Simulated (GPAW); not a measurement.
Crystal: SiO2.

```
Si O
1.0
     5.06109    0.00000    0.00000
    -2.53054    4.38303    0.00000
     0.00000    0.00000    5.54050
Si O
3 6
Direct
  0.50000 0.00000 0.00000
  0.50000 0.50000 0.33333
  0.00000 0.50000 0.66667
  0.41726 0.20863 0.16667
  0.79137 0.20863 0.83333
  0.20863 0.41726 0.50000
  0.58274 0.79137 0.16667
  0.20863 0.79137 0.83333
  0.79137 0.58274 0.50000
```

The cell comes from a database or a generator and needn't be the stable form of this composition.

Base run:

| Item | Value |
| --- | --- |
| Program | GPAW 26.7.0 |
| Functional | PBE |
| Potentials or basis | GPAW PAW data sets (gpaw-data 1.2.1) |
| Cutoff | 800 eV |
| Basis | pw |
| k mesh | 6 × 6 × 5 |
| Occupations | fermi-dirac, width 0.05 eV |
| Spin | no spin polarisation |

Its results: band gap on the k mesh 5.75 eV, indirect (least direct gap 5.95 eV); pressure 8.3 GPa; largest force 0.436 eV/Å.

The run is repeated on the same cell with these changes: functional from PBE to r2SCAN; k mesh from 6 × 6 × 5 to 4 × 4 × 3. What comes out?

Band gap on the k mesh 6.36 eV, indirect (least direct gap 6.56 eV); pressure 3.3 GPa; largest force 0.211 eV/Å.

Several settings changed at once, so the effect can't be laid on one alone.

Caveats: an odd mesh through Γ misses points on the zone boundary, where band edges often lie (some runs); the PAW data sets were made with another functional, which shifts forces and pressure a little (some runs).

Wall-clock times with 9 atoms in the input: PBE single point, 3.7 min; r2SCAN band structure, 15 min. They ran on one thread of Arm Neoverse V2. The times give a sense of scale, and aren't a controlled comparison. The hosts were shared with other jobs.
